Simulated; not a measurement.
# ZnSe₂: enthalpy against pressure

ZnSe₂, Pa-3, a = 6.364 Å. The structure is a Materials Project entry; whether it is the stable form wasn't checked. The program: PBE, PAW, 420 eV, Γ-centred 4×4×4 mesh on 12 atoms, Gaussian smearing 0.02 eV; no spin polarisation. Cell and atoms are relaxed at each pressure, and no other structure is tried, so the rows at high pressure may lie past a change of phase. y is the enthalpy over the state at zero pressure; there V0 = 21.479 Å³/atom. The pressures are the targets, met within 0.05 GPa.

```
P (GPa) y (eV/atom)
   -2.0            ?
    0.0       0.0000
    2.0       0.2637
    5.0       0.6451
   10.0       1.2508
   20.0       2.3802
```

Task: Fit y = c1 P + c2 P² + c3 P³ to the other rows, say what c1 and c2 mean, and predict the missing value.

Result: Least squares on the rows shown. y = 0.13366 P − 0.00098459 P² + 1.2602×10⁻⁵ P³. Since dH/dP = V, c1 is V0: 0.13366 eV/GPa × 160.2 = 21.412 Å³ against 21.479; c2 = −V0/(2B0) gives B0 = 68 GPa, where a Birch–Murnaghan fit to the volumes of the same runs (not shown) gives 57 GPa: a cubic over this range folds the higher terms into c2. At P = -2.0 the fit asked for gives -0.2714 eV/atom. The run gave -0.2732 eV/atom, so the fit is 0.0018 eV/atom too high, 0.068 % of the span of the series, against an rms of 0.0001 eV/atom on the fitted rows. The row lies outside the fitted range. With a term in P⁴ added, a fit to the same known rows (none to spare) predicts -0.2726 eV/atom, so most of the miss is curvature that the known rows already hold.

The mesh isn't the same in all rows (4×4×4, 6×6×6).

Time and hardware: 12 of the runs behind this (inputs of 12 atoms) took 48 s to 2.5 min of wall time each (median 1.9 min), on 2 threads of AMD EPYC (Zen 3) or Arm Neoverse V1. Among them: PBE cell relaxation, 48 s. Launch command: `dft run input.yaml --threads 2 --pin off --max-ram 5120MiB --backend cpu --events-out ev --progress --plain --runs-dir out`. The hosts were shared, and the program was a development build.
